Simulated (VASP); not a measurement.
BW2:

```
CELL_PARAMETERS angstrom
-2.78400 2.78400 2.37200
2.78400 -2.78400 2.37200
2.78400 2.78400 -2.37200
ATOMIC_POSITIONS crystal
W 0.83080 0.66920 0.50000
W 0.33080 0.83080 0.16160
W 0.16920 0.33080 0.50000
W 0.66920 0.16920 0.83840
B 0.75000 0.75000 0.00000
B 0.25000 0.25000 0.00000
```

Base run:

- Program: VASP 6.6.1
- Functional: PW91
- Potentials or basis: VASP PAW PBE potentials, release 64 (W_sv, B)
- Cutoff: 520 eV
- k mesh: 5 × 5 × 5
- Occupations: fermi-dirac, width 0.05 eV
- Spin: no spin polarisation

Its results: pressure 7.2 GPa; largest force 0.136 eV/Å.

Task: The run is repeated on the same cell with these changes: functional from PW91 to PBEsol. What comes out?

Result: Pressure -2.7 GPa; largest force 0.157 eV/Å.

PBEsol binds more tightly than PW91, so the same cell stands under less pressure.

Caveats: the PAW data sets were made with another functional, which shifts forces and pressure a little.

Wall times with 6 atoms in the input: PBEsol band structure, 3.7 min; PW91 band structure, 6.4 min. They ran on one MPI rank of Intel Xeon Platinum 8488C (Sapphire Rapids). Each time covers all that its run computed. The hosts were shared with other jobs, which can slow a run.
